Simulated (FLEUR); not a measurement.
**SnS: equation of state with PBEsol**

SnS:

```
Sn S
1.0
     2.07400   -5.74000    0.00000
     2.07400    5.74000    0.00000
     0.00000    0.00000    4.17700
Sn S
2 2
Cartesian
  2.0740 4.3624 3.1327
  2.0740 -4.3624 1.0442
  2.0740 1.7335 3.1327
  2.0740 -1.7335 1.0442
```

Measurements of this composition are mostly on another form, of space group No. 62.

| Quantity | Value |
| --- | --- |
| Program | FLEUR MaX-R8.1 (later development tree) |
| Task | equation of state |
| Functional | PBEsol |
| Potentials or basis | all-electron |
| Basis | FLAPW |
| Kmax | 4.83 1/bohr |
| k mesh | 7 × 7 × 7 |
| Occupations | fermi-dirac, width 0.05 eV |
| Spin | no spin polarisation |

- Equilibrium volume: 23.01 Å³/atom (rough: see the caveat)
- Bulk modulus at fixed shape and positions: 65 GPa (rough)

Energy against volume, from the lowest point:
```csv
volume (Å³/atom),energy (meV/atom)
23.371,0.00
23.869,5.00
24.366,13.60
24.863,25.40
25.360,40.05
25.858,57.25
26.355,76.71
```

Caveat: the minimum lies near or beyond the end of the volumes run; the cell was scaled at fixed shape and fractional positions, which overstates the stiffness of a crystal with free parameters, most of all of layers and chains; the cell was measured hot, at 905 K.
